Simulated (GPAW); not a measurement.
The system is Cu3Sn.

```xyz
4
Lattice="0.0000 3.0830 3.0830 3.0830 0.0000 3.0830 3.0830 3.0830 0.0000" Properties=species:S:1:pos:R:3 pbc="T T T"
Sn    0.0000    0.0000    0.0000
Cu    1.5415    1.5415    1.5415
Cu    4.6245    4.6245    4.6245
Cu    3.0830    3.0830    3.0830
```

The cell comes from a database or a generator and needn't be the stable form of this composition.

Base run:

```yaml
Program: GPAW 26.7.0
Functional: LDA
Potentials_or_basis: the program's PAW data sets (release 1.2.1) made for this functional
Cutoff: 600 eV
Basis: pw
k_mesh: 8 × 8 × 8
Occupations: fermi-dirac, width 0.05 eV
Spin: no spin polarisation
```

Its results: pressure -10.1 GPa.

**Question.** The run is repeated on the same cell with these changes: functional from LDA to PBEsol; potentials or basis from the program's PAW data sets (release 1.2.1) made for this functional to PAW data sets generated in the run's folder for this functional. What comes out?

**Answer.** Pressure -5.5 GPa.

Caveats: with these Cu and Au data sets, volumes or pressures lay over 1.5 % or 2 GPa off other programs in two to four cells of ten.

Wall times with 4 atoms in the input: LDA band structure, 2.1 min; PBEsol band structure, 2.2 min. They ran on one thread of Arm Neoverse V1. This isn't a like-for-like benchmark. The hosts were shared, so the times are rough.
